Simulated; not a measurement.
# BAs: the cost of one run

Program: an electronic-structure code. Level of theory: DFT PBEsol, scalar-relativistic, plane waves, PAW. These are calculated values, not measurements.

2 further runs of the same task are left out: 1 that didn't finish, 1 set aside as unsound or not needed.

### Step 1. The starting structure

It takes space group F-43m (No. 216, cubic). The conventional cell has a = 4.777 Å, b = 4.777 Å, c = 4.777 Å, α = 90.00°, β = 90.00°, γ = 90.00°. B (site symmetry -43m) has 4 As at 2.07 Å as nearest neighbours. As (site symmetry -43m) is surrounded by 4 B at 2.07 Å.

As a file:

```xyz
2
Lattice="0.0000 2.3885 2.3885 2.3885 0.0000 2.3885 2.3885 2.3885 0.0000" Properties=species:S:1:pos:R:3 pbc="T T T"
B     0.0000    0.0000    0.0000
As    3.5827    3.5828    3.5827
```

The structure comes from the Crystallography Open Database.

### Step 2. A distortion of lower symmetry

Against the listed cell: strain xx, yy, zz, yz, xz, xy = +0.7, +0.0, +0.5, +1.0, +0.0, +0.0 %; atoms moved by 0.03 Å root mean square, at most 0.03 Å.

Contents of input.yaml:

```yaml
crystal:
  lattice:
    - [0.0, 2.412217805, 2.424351385]
    - [2.40431187, 0.023885, 2.400466385]
    - [2.40431187, 2.388332805, 0.023885]
  atoms:
    - { symbol: B, position: [-0.0062800921, 0.0062800921, 0.0062800921] }
    - { symbol: As, position: [0.7562800921, 0.7437199079, 0.7437199079] }
basis:
  ecutwfc: 420
kpoints:
  mp_grid: { grid: [10, 10, 10] }
hamiltonian:
  xc: pbesol
scf:
  occupations: { method: gaussian, width: 0.02 }
output:
  forces: true
  stress: true
  eigenvalues: true
```

Launch:

```bash
$ dft run input.yaml --threads 1 --pin off --max-ram 1331MiB --backend cpu --events-out ev --progress --plain --runs-dir out
```

What time and memory should one allow on 1 thread of an x86-64 CPU, shared host?

About 17 s, with a peak of 0.43 GiB.
